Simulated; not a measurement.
input.yaml

```yaml
crystal:
  lattice:
    - [4.074127, 0.0, 0.0]
    - [0.0, 4.074127, 0.0]
    - [0.0, 0.0, 4.074127]
  atoms:
    - { symbol: Cu, position: [0.0, 0.0, 0.0] }
    - { symbol: Au, position: [0.0, 0.5, 0.5] }
    - { symbol: Au, position: [0.5, 0.0, 0.5] }
    - { symbol: Au, position: [0.5, 0.5, 0.0] }
basis:
  ecutwfc: 420
kpoints:
  mp_grid: { grid: [10, 10, 10] }
hamiltonian:
  xc: pbe
scf:
  occupations: { method: gaussian, width: 0.1 }
output:
  forces: true
  stress: true
  eigenvalues: true
```

Command:
```bash
dft run input.yaml --threads 1 --pin off --max-ram 1331MiB --backend cpu --events-out ev --progress --plain --runs-dir out
```

Theory: DFT PBE, scalar-relativistic, plane waves, PAW.

Part of what the program printed, abridged (iterations and final results):

```
SCF iter   1: F=—  HF=-46073.232515 eV  |F-HF|=—  |Δ(HF+E_count)|=         —  Δρ=2.68e-3  dr2=3.76e-3  ethr=1.77e-3  ⟨swp⟩=5.9  Hψ=8535  notcnv=0  defer=40
SCF iter   2: F=—  HF=-46073.234317 eV  |F-HF|=—  |Δ(HF+E_count)|=   1.80e-3  Δρ=1.03e-3  dr2=5.58e-4  ethr=4.94e-6  ⟨swp⟩=2.0  Hψ=4716  notcnv=0  defer=49
SCF iter   3: F=—  HF=-46073.234459 eV  |F-HF|=—  |Δ(HF+E_count)|=   1.42e-4  Δρ=5.32e-4  dr2=2.23e-4  ethr=7.35e-7  ⟨swp⟩=2.8  Hψ=4338  notcnv=0  defer=49
SCF iter   4: F=—  HF=-46073.234464 eV  |F-HF|=—  |Δ(HF+E_count)|=   5.41e-6  Δρ=1.24e-4  dr2=1.17e-5  ethr=2.94e-7  ⟨swp⟩=2.0  Hψ=2701  notcnv=0  defer=49
SCF iter   5: F=—  HF=-46073.234472 eV  |F-HF|=—  |Δ(HF+E_count)|=   7.17e-6  Δρ=3.86e-5  dr2=6.62e-7  ethr=1.53e-8  ⟨swp⟩=2.0  Hψ=2892  notcnv=0  defer=49
SCF iter   6: F=—  HF=-46073.234472 eV  |F-HF|=—  |Δ(HF+E_count)|=   3.51e-8  Δρ=8.48e-6  dr2=5.24e-8  ethr=1.32e-10  ⟨swp⟩=8.4  Hψ=11273  notcnv=0
SCF iter   7: F=-46073.234472 eV  HF=-46073.234472 eV  |F-HF|=2.51e-9  |Δ(HF+E_count)|=   6.84e-9  Δρ=4.12e-6  dr2=1.06e-8  ethr=6.89e-11  ⟨swp⟩=3.6  Hψ=7373  notcnv=0
SCF 1 converged in 7 iterations: F = -46073.234472 eV  dr2 = 1.06e-8
SCF converged after 7 iterations
Free energy (F): -46073.234472 eV
Harris-Foulkes:  -46073.234472 eV  (|F-HF|=2.51e-9)
Internal energy: -46073.228694 eV  (E = F + TS)
E sigma→0 (E₀):  -46073.231583 eV
Entropy (-TS):   -0.005778 eV (-1.444 meV/atom)
Fermi energy:    18.178945 eV
--- Per-component energies (eV) ---
  E_band       = -1075.938044
  E_kinetic    = 2110.406338
  E_local      = -9766.838835  (includes V_loc(G=0)·N_el)
  E_nonlocal   = 620.104169
  E_hartree    = 4224.189232
  E_xc         = -771.191992
  E_vxc        = -938.033282  (∫ρ·V_xc dr)
  E_paw        = -30790.041065  (= ΣΔE_a)
  E_vpaw       = -1549.951710  (= ΣTr[D̂ρ^β])
  E_aug_tail   = 0.004670  (compensation charges beyond the density's cutoff)
  E_ewald      = -11699.861210
  E_smearing   = -0.005778  (= −TS)
--- Forces (eV/Å), atoms counted from 1 ---
  atom   1  Cu     0.00000000     0.00000000     0.00000000
  atom   2  Au     0.00000000     0.00000000     0.00000000
  atom   3  Au     0.00000000     0.00000000     0.00000000
  atom   4  Au     0.00000000     0.00000000     0.00000000
--- Stress (GPa, compression-positive) ---
       -2.552174       0.000000       0.000000
        0.000000      -2.552174       0.000000
        0.000000       0.000000      -2.552174
  P = ⅓ Tr σ = -2.5522 GPa (-25.522 kbar)
--- Band table (eV; the first three rows and the last of 56) ---
  k-point 0: bands = ["-93.6864", "-87.2437", "-87.2314", "-87.2314", "-51.0813", "-51.0813", "-51.0813", "-38.7623", "-38.7623", "-38.7623", "-38.6589", "-38.6589", "-38.6589", "-38.6105", "-38.6105", "-38.6105", "8.9392", "11.3337", "12.0730", "12.0730", "12.0730", "12.1769", "12.1769", "14.3465", "14.3465", "14.3465", "15.4613", "15.4613", "16.2876", "16.6226", "16.6226", "16.6331", "16.6331", "16.6331", "16.8093", "16.8093", "16.8093", "19.3680", "19.3680", "19.3680", "23.6275", "23.6275", "24.4217", "27.7848", "27.7848", "27.7848"]
  k-point 1: bands = ["-93.6864", "-87.2434", "-87.2317", "-87.2314", "-51.0813", "-51.0813", "-51.0813", "-38.7603", "-38.7603", "-38.7588", "-38.6594", "-38.6594", "-38.6590", "-38.6143", "-38.6121", "-38.6121", "9.0509", "11.3987", "12.1022", "12.1289", "12.1289", "12.1939", "12.2580", "14.3040", "14.3584", "14.3584", "15.3910", "15.4738", "16.2149", "16.3466", "16.3466", "16.5823", "16.6016", "16.6333", "16.7239", "16.7239", "16.8094", "18.6177", "19.7651", "19.7651", "23.6049", "23.9059", "24.9540", "27.7561", "27.7756", "27.7756"]
  k-point 2: bands = ["-93.6864", "-87.2427", "-87.2325", "-87.2314", "-51.0813", "-51.0813", "-51.0813", "-38.7547", "-38.7547", "-38.7485", "-38.6610", "-38.6610", "-38.6592", "-38.6254", "-38.6161", "-38.6161", "9.3786", "11.5808", "12.1840", "12.2319", "12.2949", "12.2949", "12.4912", "14.1875", "14.3808", "14.3808", "15.1879", "15.5048", "15.7318", "15.7318", "15.9996", "16.4600", "16.5497", "16.5539", "16.5539", "16.6338", "16.8096", "17.2359", "20.6571", "20.6571", "23.5434", "23.7177", "26.7639", "27.3820", "27.3820", "27.7324"]
  k-point 55: bands = ["-93.6864", "-87.2355", "-87.2355", "-87.2355", "-51.0814", "-51.0814", "-51.0814", "-38.8216", "-38.7329", "-38.7329", "-38.7329", "-38.6313", "-38.6313", "-38.6065", "-38.6065", "-38.6065", "11.5091", "11.5664", "11.5664", "11.5664", "13.5616", "13.5616", "13.5616", "14.3077", "14.3077", "14.3077", "14.7824", "14.7824", "16.3183", "16.3183", "16.3183", "16.6287", "16.6287", "16.6287", "16.6625", "16.6625", "17.3912", "17.4336", "17.4336", "17.4336", "20.8704", "20.8704", "20.8704", "21.9932", "32.8831", "33.2169"]
```

Self-consistency was reached.

Spin–orbit coupling is left out, which can shift energies with elements as heavy as these.

The PBE single point behind this (4 atoms in its input) took 8.3 s of wall time on one thread (processor not recorded). The program was a development build.
